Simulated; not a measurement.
**Na₂Te (antifluorite structure)**

**What was measured.** A cell as deposited of cubic Na2Te (space group Fm-3m), temperature not stated, from the Crystallography Open Database (1992), has a = 7.300 Å and 32.42 Å³/atom.

Level of theory: DFT, PBEsol, scalar-relativistic, no spin polarisation; plane waves to 420 eV with PAW datasets, Γ-centred 8×8×8 mesh, 0.05 eV Gaussian smearing. The datasets are the program's generated set soft_2.

Space group Fm-3m (No. 225). a = 7.250 Å, b = 7.250 Å, c = 7.250 Å, α = 90.00°, β = 90.00°, γ = 90.00°
| atom | site | symmetry | x | y | z |
| --- | --- | --- | --- | --- | --- |
| Na | 8c | -43m | 0.2500 | 0.7500 | 0.7500 |
| Te | 4a | m-3m | 0.0000 | 0.0000 | 0.0000 |

The start was a prototype's sites filled with these elements; the Crystallography Open Database holds the compound in this structure.

The cell above was scaled in volume, its shape and atoms being fixed by the lattice's symmetry. Energies are counted from the cell above.

Cell and atoms are those of this level's equilibrium.

```json
{"V (Å³/atom)": "30.49", "ΔE (meV/atom)": "3.2", "P (GPa)": "0.87", "gap on the mesh (eV)": "2.12"}
{"V (Å³/atom)": "31.12", "ΔE (meV/atom)": "0.7", "P (GPa)": "0.40", "gap on the mesh (eV)": "2.07"}
{"V (Å³/atom)": "31.76", "ΔE (meV/atom)": "0.0", "P (GPa)": "-0.03", "gap on the mesh (eV)": "2.02"}
{"V (Å³/atom)": "32.39", "ΔE (meV/atom)": "0.9", "P (GPa)": "-0.41", "gap on the mesh (eV)": "1.97"}
{"V (Å³/atom)": "33.03", "ΔE (meV/atom)": "3.2", "P (GPa)": "-0.75", "gap on the mesh (eV)": "1.92"}
```

Problem. What do the points give for the equilibrium volume, the bulk modulus and its pressure derivative (third-order Birch–Murnaghan)?

Solution. V0 = 31.72 Å³/atom, B0 = 20 GPa, B0′ = 4.3.

B0·V0 = 20.2 GPa × 31.72 Å³ = 4.00 eV/atom sets the scale: near the minimum ΔE ≈ ½ B0 V0 x², with x = V/V0 − 1, and a pressure of 0.20 GPa squeezes the volume by about 1 %. At the ends of the curve: x = −3.9 % predicts 3.0 meV/atom and the run gives 3.2; x = +4.1 % predicts 3.4 meV/atom and the run gives 3.2. Compression costs more and expansion less than the parabola says, since the crystal stiffens as it shrinks; B0′ measures that.

**Comparison.** The computed cell (7.250 Å, 31.76 Å³/atom) differs from the database's by −2.0 % in volume, about −0.7 % in length. PBEsol was built to cure PBE's overestimate of volumes, and the static lattice lacks thermal expansion. The database's entry may also be off.

Semilocal functionals underestimate band gaps, commonly by a third or more. These numbers lack spin–orbit coupling.

Time and hardware: 5 of the runs behind this (PBEsol single point; inputs of 3 atoms) took 0.53 to 1.5 s of wall time each (median 0.56 s), on 4 threads (processor not recorded). The program was a development build.
